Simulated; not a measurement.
# Two inputs for V2Pb3O8

This input was run with an electronic-structure code:

```yaml
crystal:
  lattice:
    - [4.6739977549, -3.0955, 0.0]
    - [4.6739977549, 3.0955, 0.0]
    - [-3.3437702412, 0.0, 6.6686430834]
  atoms:
    - { symbol: V, position: [0.4037407715, 0.4117760459, 0.2062654092] }
    - { symbol: V, position: [0.5882239541, 0.5962592285, 0.7937345908] }
    - { symbol: Pb, position: [-0.0098416229, 0.0098416229, 0.0] }
    - { symbol: Pb, position: [0.8189880508, 0.7458144107, 0.3879206682] }
    - { symbol: Pb, position: [0.2541855893, 0.1810119492, 0.6120793318] }
    - { symbol: O, position: [0.3310402544, 0.7558466888, 0.2401292283] }
    - { symbol: O, position: [0.2441533112, 0.6689597456, 0.7598707717] }
    - { symbol: O, position: [0.7476246594, 0.3039733577, 0.3004995476] }
    - { symbol: O, position: [0.6960266423, 0.2523753406, 0.6995004524] }
    - { symbol: O, position: [0.2357576047, 0.3554022914, 0.3303317133] }
    - { symbol: O, position: [0.6445977086, 0.7642423953, 0.6696682867] }
    - { symbol: O, position: [0.769188411, 0.6796853346, 0.0378097626] }
    - { symbol: O, position: [0.3203146654, 0.230811589, 0.9621902374] }
kpoints:
  mp_grid: { grid: [5, 5, 4] }
scf:
  occupations: { method: fermi_dirac, width: 0.02 }
hamiltonian:
  xc: pbe
  pseudopotentials: { kind: paw, frozen_core: stored }
  dispersion: d3bjatm
output:
  forces: true
  stress: true
  populations: true
  efg: { quadrupole_moments_barn: { V: -0.052, O: -0.02558 } }
basis:
  ecutwfc: "44.1 Ry"
```

It converged. Of its output the block on the nuclei alone is shown, without the SCF iterations, energies, forces and stress (one atom of each set):

```
--- PAW observables at the nuclei: V_zz in 10²¹ V/m², potentials from the cell's mean, atoms counted from 1 ---
  atom   1  V  V_zz =    +2.153733   η = 0.3784   by run symmetry: allowed   C_q = -2.7080 MHz
            electrostatic potential = -2690.865191 V   contact ρ = none
  atom   3  Pb V_zz =   +13.597664   η = 0.2130   by run symmetry: allowed
            electrostatic potential = -17478.203165 V   contact ρ = none
  atom   4  Pb V_zz =    -6.661666   η = 0.4212   by run symmetry: allowed
            electrostatic potential = -17478.043938 V   contact ρ = none
  atom   6  O  V_zz =    -2.071706   η = 0.4259   by run symmetry: allowed   C_q = +1.2814 MHz
            electrostatic potential = -625.219569 V   contact ρ = none
  atom   8  O  V_zz =    -2.278177   η = 0.9288   by run symmetry: allowed   C_q = +1.4091 MHz
            electrostatic potential = -625.274931 V   contact ρ = none
  atom  10  O  V_zz =    -1.911512   η = 0.6256   by run symmetry: allowed   C_q = +1.1823 MHz
            electrostatic potential = -625.341774 V   contact ρ = none
  atom  12  O  V_zz =    +2.420916   η = 0.8896   by run symmetry: allowed   C_q = -1.4974 MHz
            electrostatic potential = -625.376328 V   contact ρ = none
```

Question: Can these gradients be trusted, and how do they compare with a run on standard settings?

Answer: They agree with the standard run. Against the standard input the change is `basis.ecutwfc`: not typed → 44.1 Ry; `hamiltonian.dispersion`: not typed → d3bjatm. A site carries the number of its first atom; V_zz in 10²¹ V/m².

```csv
site,atom,V_zz standard,η standard,V_zz here,η here
V,1,2.16,0.38,2.15,0.38
Pb3,3,13.56,0.22,13.60,0.21
Pb4,4,-6.66,0.42,-6.66,0.42
O6,6,-2.06,0.43,-2.07,0.43
O8,8,-2.27,0.93,-2.28,0.93
O10,10,-1.90,0.62,-1.91,0.63
O12,12,2.41,0.89,2.42,0.89
```

The largest change of V_zz is on Pb3, from 13.56 to 13.60. In per cent, |V_zz| changes by 0 on V, 0 on Pb, 0 to +1 on O (all sites that start above 0.5). The dispersion term itself leaves the density as it is.

On the reference run: Spin–orbit coupling is left out, which by the program's warning shifts gradients at and beside heavy atoms such as Pb by some per cent, and by up to a factor of two. The database positions were far from equilibrium, so the relaxed structure may not be the compound's real one.

Timing: of two timed runs behind this (inputs of 13 atoms), the shorter needed 3.3 min of wall time and the longer 10 min, on one thread of AMD EPYC (Zen 3). Launch command: `dft run input.yaml --threads 1 --pin off --max-ram 3072MiB --backend cpu --events-out ev --progress --plain --runs-dir out`. The hosts were shared, and the program was a development build.
